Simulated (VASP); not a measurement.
Set up this calculation in VASP 6.6.1, as the native input.

```
Task                   : single point
Functional             : PBE
Potentials or basis    : VASP PAW PBE potentials, release 64 (Hf_pv, Si)
Cutoff                 : 520 eV
k mesh                 : 8 × 8 × 7
Occupations            : gaussian, width 0.012 eV
Spin                   : no spin polarisation
Further INCAR settings : ALGO = Normal; EDIFF = 1e-06
```

The structure of HfSi2 lies in POSCAR:

```
HfSi2
1.0
    1.8360000000     -7.2850000000      0.0000000000
    1.8360000000      7.2850000000      0.0000000000
    0.0000000000      0.0000000000      3.6410000000
Hf Si
2 4
Direct
    0.1060000000      0.8940000000      0.2500000000
    0.8940000000      0.1060000000      0.7500000000
    0.7500000000      0.2500000000      0.2500000000
    0.2500000000      0.7500000000      0.7500000000
    0.4410000000      0.5590000000      0.2500000000
    0.5590000000      0.4410000000      0.7500000000
```

The input as run:

INCAR

```
SYSTEM = HfSi2
ALGO     = Normal         ! electronic algorithm
EDIFF    = 1E-6           ! SCF threshold, eV
ENCUT    = 520            ! plane-wave cutoff, eV
GGA      = PE             ! functional
ISIF     = 2              ! what is computed and relaxed
ISMEAR   = 0              ! smearing method
LASPH    = .TRUE.         ! aspherical terms in the spheres
LCHARG   = .FALSE.        ! write CHGCAR
LREAL    = .FALSE.        ! projectors in reciprocal space
LWAVE    = .FALSE.        ! write WAVECAR
NELM     = 60             ! most SCF steps
PREC     = Accurate       ! precision mode
SIGMA    = 0.012          ! smearing width, eV
```

KPOINTS

```
k-points
0
G
  8 8 7
  0 0 0
```

Potentials or basis: VASP PAW PBE potentials, release 64 (Hf_pv, Si).

Launch:

```bash
$ cat potpaw_PBE.64/Hf_pv/POTCAR potpaw_PBE.64/Si/POTCAR > POTCAR
$ mpirun -np 1 vasp_std > vasp.out
```

Results of the run:

```
Pressure               : 1.2 GPa
Largest force          : 0.659 eV/Å
Band gap on the k mesh : none (metal or under the smearing width)
```

Run time: 5 min on 1 thread of Intel(R) Xeon(R) Platinum 8175M CPU @ 2.50GHz (Skylake/Cascade Lake), on a shared host, peak memory 0.37 GiB.
